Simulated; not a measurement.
Molecular dynamics of HgS

Method: PBEsol, scalar-relativistic; no spin polarisation; PAW, 420 eV, 4×4×2 k-mesh, Gaussian smearing of 0.05 eV; PAW files: the program's generated set soft_2.

The chain of runs began from a cell as deposited in COD, expanded in volume.

A 1×2×1 supercell of the relaxed crystal (12 atoms) starts from its ideal positions with Maxwell–Boltzmann velocities for 600 K; NVT with a Nosé–Hoover thermostat, time step 2.0 fs.

```xyz
12
Lattice="4.138 0.000 0.000 -4.138 7.168 0.000 0.000 0.000 9.409" Properties=species:S:1:pos:R:3 pbc="T T T"
Hg    0.869    3.584    6.273
Hg   -1.469    2.545    3.136
Hg    0.600    1.039    0.000
S    -0.001    3.584    1.568
S     3.104    1.791    7.841
S     1.035    1.793    4.705
Hg   -1.200    7.168    6.273
Hg   -3.538    6.129    3.136
Hg   -1.469    4.623    0.000
S    -2.070    7.168    1.568
S     1.035    5.375    7.841
S    -1.034    5.376    4.705
```

Task: How do temperature, potential energy and pressure develop over the first steps?

Result: Kinetic energy flows into the lattice: the temperature goes from 600 K to a minimum of 277 K at 30 fs and stands at 322 K after 40 fs, with the potential energy 34 meV/atom over the start. Starting from the bottom of their wells, the modes swing together and trade kinetic for potential energy, and the thermostat adds or takes energy besides: kinetic plus potential energy has changed by 1 meV/atom at the last step. The run is far too short for thermal averages. The temperature counts 3N − 3 degrees of freedom, and the pressure holds the kinetic part.

```
t (fs)  T (K)  E_pot − E_pot(0) (meV/atom)  P (GPa)  rms shift (Å)  drift of the conserved energy (meV/atom)
   0.0    600                          0.0     0.41          0.000                                      0.00
   2.0    596                          0.5     0.40          0.010                                      0.00
   4.0    584                          1.9     0.41          0.020                                      0.01
   6.0    565                          4.2     0.42          0.030                                      0.02
   8.0    540                          7.1     0.45          0.040                                      0.03
  10.0    511                         10.6     0.49          0.049                                      0.04
  12.0    478                         14.5     0.53          0.058                                      0.05
  14.0    444                         18.6     0.57          0.067                                      0.06
  16.0    410                         22.7     0.61          0.075                                      0.08
  18.0    378                         26.5     0.65          0.083                                      0.09
  20.0    349                         30.1     0.68          0.090                                      0.09
  22.0    324                         33.1     0.70          0.096                                      0.10
  24.0    304                         35.6     0.71          0.102                                      0.10
  26.0    289                         37.4     0.71          0.107                                      0.11
  28.0    280                         38.5     0.70          0.112                                      0.10
  30.0    277                         39.0     0.68          0.117                                      0.10
  32.0    278                         38.9     0.64          0.121                                      0.10
  34.0    285                         38.3     0.60          0.125                                      0.09
  36.0    294                         37.3     0.55          0.128                                      0.08
  38.0    307                         36.0     0.50          0.131                                      0.08
  40.0    322                         34.5     0.45          0.135                                      0.07
```

Task: At t = 24.0 fs the atoms stand as follows. Give the forces (eV/Å).
```xyz
12
Lattice="4.138 0.000 0.000 -4.138 7.168 0.000 0.000 0.000 9.409" Properties=species:S:1:pos:R:3 pbc="T T T"
Hg    0.891    3.593    6.249
Hg   -1.433    2.546    3.126
Hg    0.574    0.972    0.004
S    -0.031    3.422    1.546
S     3.088    1.789    7.902
S     1.009    1.737    4.824
Hg   -1.224    7.209    6.316
Hg   -3.516    6.194    3.101
Hg   -1.498    4.624    0.006
S    -2.125    7.114    1.463
S     1.152    5.421    7.789
S    -1.032    5.279    4.812
```

Result: 
```tsv
atom	Fx	Fy	Fz
Hg1	-0.02	0.42	0.37
Hg2	-1.18	-0.66	1.27
Hg3	-0.52	0.41	-0.60
S4	0.40	0.87	-0.79
S5	-0.01	0.23	-0.02
S6	0.62	-0.07	-1.04
Hg7	0.00	-0.53	-0.38
Hg8	-0.84	-0.74	1.03
Hg9	0.50	-0.42	0.39
S10	0.88	-0.26	0.62
S11	-0.45	-0.15	-0.11
S12	0.63	0.90	-0.73
```

 Scalar-relativistic only: spin–orbit splittings of the heavy atoms' levels are missing.

Time and hardware: the run behind this (12 atoms in its input) took 2.6 min of wall time on 8 threads (processor not recorded). Command: `dft run input.yaml --threads 8 --pin off --max-ram 12288MiB --backend cpu --events-out ev --progress --plain --runs-dir out`. The program was a development build.
